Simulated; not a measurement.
NiI2, 3 atoms in the cell. The structure is trigonal, space group R-3m (No. 166). The conventional cell has a = 3.892 Å, b = 3.892 Å, c = 19.634 Å, α = 90.00°, β = 90.00°, γ = 120.00°. Around I (site symmetry 3m) lie 3 Ni at 2.78 Å. Ni (site symmetry -3m) is surrounded by 6 I at 2.78 Å. 

| Quantity | Value |
| --- | --- |
| Program | unnamed code |
| Task | relaxation of cell and atoms |
| Functional | PBE |
| Dispersion | D4 |
| Potentials or basis | built-in PAW |
| Cutoff | 420 eV (not typed: the program's choice for these potentials) |
| k mesh | 8 × 8 × 8 |
| Occupations | fermi-dirac, width 0.05 eV |
| Spin | collinear spin, ferromagnetic start |
| Starting moments | [0.0, 0.0, 1.0] μB |

Potentials or basis: built-in PAW.

The run is started by

```console
$ dft run input.yaml --threads 2 --pin off --max-ram 5632MiB --backend cpu --events-out ev --progress --plain --runs-dir out
```

Hardware: 2 threads of AMD EPYC 9R45 96-Core Processor (Zen 5), on a shared host.

Question: How long does it take, and how much memory?

Answer: Wall time 28 s on 2 threads of AMD EPYC 9R45 96-Core Processor (Zen 5), with other jobs on the host, peak memory 0.65 GiB. Counts: scf iterations 64, plane waves 1701, k points 65, bands 32, ion steps 6.
